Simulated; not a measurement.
# LaSb (Fm-3m): further runs

One crystal, LaSb, is run at these levels: PBE; tasks: single point.

Everything below comes from runs of the program. Logs are shortened: lines on timing, memory, paths and dates and some standing lists are left out, and cuts for length are marked.

**1. The structure**

Symmetry: Fm-3m, No. 225, cubic system. The conventional cell has a = 6.490 Å, b = 6.490 Å, c = 6.490 Å, α = 90.00°, β = 90.00°, γ = 90.00°. Around La (site symmetry m-3m) lie 6 Sb at 3.25 Å. Sb (site symmetry m-3m) is surrounded by 6 La at 3.25 Å.

**2. Single point, PBE**

Input file input.yaml:

```yaml
crystal:
  lattice:
    - [0.0, 3.245, 3.245]
    - [3.245, 0.0, 3.245]
    - [3.245, 3.245, 0.0]
  atoms:
    - { symbol: La, position: [0.0, 0.0, 0.0] }
    - { symbol: Sb, position: [0.5, 0.5, 0.5] }
hamiltonian:
  xc: pbe
  pseudopotentials: { kind: paw }
kpoints:
  mp_grid: { grid: [7, 7, 7] }
scf:
  occupations: { method: gaussian, width: 0.023 }
output:
  forces: true
  stress: true
  eigenvalues: true
```

Potentials or basis: built-in PAW.

Command:

```console
> dft run input.yaml --threads 2 --pin off --max-ram 5632MiB --backend cpu --events-out ev --progress --plain --runs-dir out
```

The program printed:

```text
Warning: RAYON_NUM_THREADS=2 ignored (pool sized by the plan → 2); use --threads N
Engine: dft, x86_64-unknown-linux-gnu
Pseudopotentials: kind: paw
Pseudopotential: La, paw, valence charge 11, recommended cutoff 420 eV (normal), La.paw
Pseudopotential: Sb, paw, valence charge 15, recommended cutoff 420 eV (normal), Sb.paw
Functional definition: PBE
  parameter kappa = 0.804
  parameter beta = 0.06672455060314922
  exchange = pbe_x(kappa = kappa, mu = beta*pi^2/3)
  correlation = pbe_c(beta = beta)
Crystal: 2 atoms, lattice volume = 68.340 Å³
Basis set: ecut = 420 eV, 1363 PW (Γ), exchange–correlation on 64×64×64 points (8 copies of the dense FFT grid, shifted against one another)
Bands: 17, of which v1, the nominal top of the filled ones, is band 13 counted from 1 (12 counted from 0)
Symmetry: 48 space group operations
Space group: Fm-3m (ITA 225), of the structure as read, at distance tolerance 4.1e-5 Å
k-points: 20 of 343
Non-local potential: La, projectors of the file, l = 0: 3, l = 1: 2, l = 2: 2, l = 3: 3
Non-local potential: Sb, projectors of the file, l = 0: 2, l = 1: 2, l = 2: 2, l = 3: 2
PAW form: soft (Blöchl's): semilocal exchange-correlation on the pseudo side does not see the compensation charge
PAW one-centre angular grid: La, 590 points (default); XC on 64 Gauss nodes
PAW one-centre angular grid: Sb, 590 points (default); XC on 64 Gauss nodes
Initial density: superposition of atomic densities (neutral atoms: chi_scale 0, normalization atom), corrected by the library's trained network
Initial wavefunctions: pseudopotential atomic-orbital guess
Functional: x = pbe(κ = 0.804, μ = 0.2195149727645171), c = pbe(β = 0.06672455060314922)
SCF iter   1: F=—  HF=-12737.126199 eV  |F-HF|=—  |Δ(HF+E_count)|=         —  Δρ=1.43e-3  dr2=2.79e-3  ethr=1.77e-3  ⟨swp⟩=5.7  Hψ=1585  notcnv=0
preconditioner: auto → none  [insulator: Δε(μ)=0.326 eV  Ē_g=10.633 eV  σ=0.023 eV  W_gap=0.75  n_scr=14 (ndim 8)  ℏωp=16.8 eV  f_vac=0.000  D(μ)=1.37/eV (n_scr^D=8)  ε∞_Penn≈3.5]
SCF iter   2: F=—  HF=-12737.125352 eV  |F-HF|=—  |Δ(HF+E_count)|=   8.46e-4  Δρ=1.03e-3  dr2=1.50e-3  ethr=1.07e-5  ⟨swp⟩=3.0  Hψ=958  notcnv=0  defer=1
SCF iter   3: F=—  HF=-12737.124920 eV  |F-HF|=—  |Δ(HF+E_count)|=   4.33e-4  Δρ=3.89e-4  dr2=8.24e-5  ethr=5.79e-6  ⟨swp⟩=3.0  Hψ=657  notcnv=0  defer=1
SCF iter   4: F=—  HF=-12737.124996 eV  |F-HF|=—  |Δ(HF+E_count)|=   7.60e-5  Δρ=2.03e-4  dr2=5.37e-5  ethr=3.17e-7  ⟨swp⟩=2.8  Hψ=742  notcnv=0  defer=1
SCF iter   5: F=—  HF=-12737.124977 eV  |F-HF|=—  |Δ(HF+E_count)|=   1.91e-5  Δρ=6.65e-5  dr2=6.33e-6  ethr=2.07e-7  ⟨swp⟩=2.7  Hψ=533  notcnv=0  defer=1
SCF iter   6: F=—  HF=-12737.124975 eV  |F-HF|=—  |Δ(HF+E_count)|=   1.97e-6  Δρ=2.03e-5  dr2=4.31e-7  ethr=2.43e-8  ⟨swp⟩=2.1  Hψ=442  notcnv=0  defer=1
SCF iter   7: F=-12737.124974 eV  HF=-12737.124974 eV  |F-HF|=7.64e-8  |Δ(HF+E_count)|=   1.28e-7  Δρ=8.51e-6  dr2=7.76e-8  ethr=3.85e-10  ⟨swp⟩=6.0  Hψ=1511  notcnv=0
SCF 1 converged in 7 iterations: F = -12737.124974 eV  dr2 = 7.76e-8
SCF converged after 7 iterations
Free energy (F): -12737.124974 eV
Harris-Foulkes:  -12737.124974 eV  (|F-HF|=7.64e-8)
Internal energy: -12737.124613 eV  (E = F + TS)
E sigma→0 (E₀):  -12737.124794 eV
Entropy (-TS):   -0.000362 eV (-0.181 meV/atom)
Fermi energy:    9.525685 eV
--- Per-component energies (eV) ---
  E_band       = -213.126721
  E_kinetic    = 399.469443
  E_local      = -2064.282773  (includes V_loc(G=0)·N_el)
  E_nonlocal   = 458.994123
  E_hartree    = 899.069804
  E_xc         = -278.008096
  E_vxc        = -244.180839  (∫ρ·V_xc dr)
  E_paw        = -9993.558361  (= ΣΔE_a)
  E_vpaw       = -561.254071  (= ΣTr[D̂ρ^β])
  E_aug_tail   = -0.000002  (compensation charges beyond the density's cutoff)
  E_ewald      = -2158.808750
  E_smearing   = -0.000362  (= −TS)
  E_closure    = -0.000000  (closes the sum)
  Σ components = -12737.124974   (vs F -12737.124974, Δ=0.00e0)
--- Forces (eV/Å), atoms counted from 1 ---
  atom   1  La    -0.00000000    -0.00000000     0.00000000
  atom   2  Sb     0.00000000    -0.00000000     0.00000000
  max |Σ_I F_I| component: 6.17e-29 eV/Å
--- Stress (GPa, compression-positive) ---
        1.499184      -0.000000       0.000000
        0.000000       1.499184       0.000000
        0.000000      -0.000000       1.499184
  P = ⅓ Tr σ = 1.4992 GPa (14.992 kbar)
--- Band table (eV; the first three rows and the last of 20) ---
  k-point 0: bands = ["-22.8661", "-18.0055", "-18.0055", "-17.9775", "-17.9775", "-17.9775", "-6.4843", "-6.4843", "-6.4843", "0.7059", "9.8480", "9.8480", "9.8480", "10.9374", "10.9374", "10.9374", "11.5720"]
  k-point 1: bands = ["-22.8626", "-18.0058", "-18.0058", "-17.9773", "-17.9771", "-17.9771", "-6.5527", "-6.4853", "-6.4853", "0.9204", "8.8952", "9.2646", "9.2646", "10.9886", "11.1523", "11.1523", "11.7378"]
  k-point 2: bands = ["-22.8549", "-18.0067", "-18.0067", "-17.9771", "-17.9765", "-17.9765", "-6.6986", "-6.4874", "-6.4874", "1.4452", "7.4967", "8.4964", "8.4964", "11.1292", "11.5124", "11.5124", "11.8386"]
  k-point 19: bands = ["-22.8453", "-18.0061", "-17.9997", "-17.9768", "-17.9760", "-17.9745", "-6.6685", "-6.6657", "-6.5641", "1.5944", "7.7017", "8.2186", "8.3905", "11.1546", "11.5078", "11.7605", "11.7892"]
```

It took 3.2 s on 2 threads of AMD EPYC, shared host; peak memory 0.41 GiB.

Results:

```yaml
Free_energy: -12737.1250 eV
Pressure: 1.5 GPa
Band_gap_on_the_k_mesh: none (metal or under the smearing width)
```

**3. Single point, PBE**

input.yaml: that of step 2 with these lines changed.

```diff
@@ -14,3 +14,3 @@
 scf:
-  occupations: { method: gaussian, width: 0.023 }
+  occupations: { method: gaussian, width: 0.024 }
 output:
```

Potentials or basis: built-in PAW.

Command:

```console
> dft run input.yaml --threads 2 --pin off --max-ram 5632MiB --backend cpu --events-out ev --progress --plain --runs-dir out
```

The program printed:

```text
Warning: RAYON_NUM_THREADS=2 ignored (pool sized by the plan → 2); use --threads N
[... 9 set-up lines as earlier in the session ...]
Crystal: 2 atoms, lattice volume = 68.340 Å³
Basis set: ecut = 420 eV, 1363 PW (Γ), exchange–correlation on 64×64×64 points (8 copies of the dense FFT grid, shifted against one another)
Bands: 17, of which v1, the nominal top of the filled ones, is band 13 counted from 1 (12 counted from 0)
[... 2 set-up lines as earlier in the session ...]
k-points: 20 of 343
[... 8 set-up lines as earlier in the session ...]
SCF iter   1: F=—  HF=-12737.126215 eV  |F-HF|=—  |Δ(HF+E_count)|=         —  Δρ=1.43e-3  dr2=2.79e-3  ethr=1.77e-3  ⟨swp⟩=5.7  Hψ=1585  notcnv=0
preconditioner: auto → none  [insulator: Δε(μ)=0.326 eV  Ē_g=10.633 eV  σ=0.024 eV  W_gap=0.75  n_scr=14 (ndim 8)  ℏωp=16.8 eV  f_vac=0.000  D(μ)=1.31/eV (n_scr^D=8)  ε∞_Penn≈3.5]
SCF iter   2: F=—  HF=-12737.125368 eV  |F-HF|=—  |Δ(HF+E_count)|=   8.46e-4  Δρ=1.03e-3  dr2=1.50e-3  ethr=1.07e-5  ⟨swp⟩=3.0  Hψ=954  notcnv=0  defer=1
SCF iter   3: F=—  HF=-12737.124935 eV  |F-HF|=—  |Δ(HF+E_count)|=   4.33e-4  Δρ=3.89e-4  dr2=8.23e-5  ethr=5.79e-6  ⟨swp⟩=3.0  Hψ=657  notcnv=0  defer=1
SCF iter   4: F=—  HF=-12737.125011 eV  |F-HF|=—  |Δ(HF+E_count)|=   7.60e-5  Δρ=2.02e-4  dr2=5.37e-5  ethr=3.17e-7  ⟨swp⟩=2.8  Hψ=742  notcnv=0  defer=1
SCF iter   5: F=—  HF=-12737.124992 eV  |F-HF|=—  |Δ(HF+E_count)|=   1.91e-5  Δρ=6.64e-5  dr2=6.30e-6  ethr=2.06e-7  ⟨swp⟩=2.7  Hψ=535  notcnv=0  defer=1
SCF iter   6: F=—  HF=-12737.124990 eV  |F-HF|=—  |Δ(HF+E_count)|=   1.96e-6  Δρ=2.02e-5  dr2=4.28e-7  ethr=2.42e-8  ⟨swp⟩=2.0  Hψ=427  notcnv=0  defer=1
SCF iter   7: F=-12737.124990 eV  HF=-12737.124990 eV  |F-HF|=7.65e-8  |Δ(HF+E_count)|=   1.28e-7  Δρ=8.52e-6  dr2=7.77e-8  ethr=3.85e-10  ⟨swp⟩=6.0  Hψ=1511  notcnv=0
SCF 1 converged in 7 iterations: F = -12737.124990 eV  dr2 = 7.77e-8
SCF converged after 7 iterations
Free energy (F): -12737.124990 eV
Harris-Foulkes:  -12737.124990 eV  (|F-HF|=7.65e-8)
Internal energy: -12737.124613 eV  (E = F + TS)
E sigma→0 (E₀):  -12737.124801 eV
Entropy (-TS):   -0.000377 eV (-0.189 meV/atom)
Fermi energy:    9.526162 eV
--- Per-component energies (eV) ---
  E_band       = -213.126715
  E_kinetic    = 399.469443
  E_local      = -2064.282773  (includes V_loc(G=0)·N_el)
  E_nonlocal   = 458.994119
  E_hartree    = 899.069805
  E_xc         = -278.008097
  E_vxc        = -244.180840  (∫ρ·V_xc dr)
  E_paw        = -9993.558359  (= ΣΔE_a)
  E_vpaw       = -561.254071  (= ΣTr[D̂ρ^β])
  E_aug_tail   = -0.000002  (compensation charges beyond the density's cutoff)
  E_ewald      = -2158.808750
  E_smearing   = -0.000377  (= −TS)
  E_closure    = 0.000000  (closes the sum)
  Σ components = -12737.124990   (vs F -12737.124990, Δ=0.00e0)
--- Forces (eV/Å), atoms counted from 1 ---
  atom   1  La    -0.00000000     0.00000000     0.00000000
  atom   2  Sb     0.00000000    -0.00000000     0.00000000
  max |Σ_I F_I| component: 8.64e-29 eV/Å
--- Stress (GPa, compression-positive) ---
        1.499186       0.000000      -0.000000
       -0.000000       1.499186       0.000000
        0.000000       0.000000       1.499186
  P = ⅓ Tr σ = 1.4992 GPa (14.992 kbar)
--- Band table (eV; the first three rows and the last of 20) ---
  k-point 0: bands = ["-22.8661", "-18.0055", "-18.0055", "-17.9775", "-17.9775", "-17.9775", "-6.4843", "-6.4843", "-6.4843", "0.7059", "9.8480", "9.8480", "9.8480", "10.9374", "10.9374", "10.9374", "11.5720"]
  k-point 1: bands = ["-22.8626", "-18.0058", "-18.0058", "-17.9773", "-17.9771", "-17.9771", "-6.5527", "-6.4853", "-6.4853", "0.9204", "8.8952", "9.2646", "9.2646", "10.9886", "11.1523", "11.1523", "11.7378"]
  k-point 2: bands = ["-22.8549", "-18.0067", "-18.0067", "-17.9771", "-17.9765", "-17.9765", "-6.6986", "-6.4874", "-6.4874", "1.4452", "7.4967", "8.4964", "8.4964", "11.1292", "11.5124", "11.5124", "11.8386"]
  k-point 19: bands = ["-22.8453", "-18.0061", "-17.9997", "-17.9768", "-17.9760", "-17.9745", "-6.6685", "-6.6657", "-6.5641", "1.5944", "7.7017", "8.2186", "8.3905", "11.1546", "11.5078", "11.7605", "11.7892"]
```

Run time: 3.3 s. Hardware: 2 threads of AMD EPYC, shared host; peak memory 0.4 GiB.

Results:

- Free energy: -12737.1250 eV
- Pressure: 1.5 GPa
- Band gap on the k mesh: none (metal or under the smearing width)

The run has no spin-orbit coupling, so splittings on La, Sb are missing.

**4. Single point, PBE**

input.yaml: that of step 3 with these lines changed.

```diff
@@ -14,3 +14,3 @@
 scf:
-  occupations: { method: gaussian, width: 0.024 }
+  occupations: { method: gaussian, width: 0.025 }
 output:
@@ -19 +19,5 @@
   eigenvalues: true
+  write_density: true
+  write_potential: true
+  elf: true
+  volumetric_format: npy
```

Command:

```console
> dft run input.yaml --threads 2 --pin off --max-ram 5632MiB --backend cpu --events-out ev --progress --plain --runs-dir out
```

Wall time 4.4 s (2 threads of AMD EPYC, shared host); peak memory 0.41 GiB.

It converged, with:

| Property | Result |
| --- | --- |
| Free energy | -12737.1250 eV |
| Pressure | 1.5 GPa |
| Band gap on the k mesh | none (metal or under the smearing width) |

Levels at points of the mesh, in eV from the Fermi level:
```csv
k point,band 11,band 12,band 13,band 14,band 15,band 16
"(0.00, 0.00, 0.00)",0.32,0.32,0.32,1.41,1.41,1.41
```

**5. The runs side by side**

| smearing | gap on the mesh (eV) | pressure (GPa) |
| --- | --- | --- |
| gaussian 0.023 eV | none | 1.5 |
| gaussian 0.024 eV | none | 1.5 |
| gaussian 0.025 eV | none | 1.5 |

Alike in all rows: task single point; level PBE; potentials or basis built-in PAW; no spin polarisation; cell as given; k mesh 7 × 7 × 7; cutoff (eV) 420.

Every run on the cell as given and a fine mesh finds a metal.

Absolute energies hang on the potentials; compare differences alone.
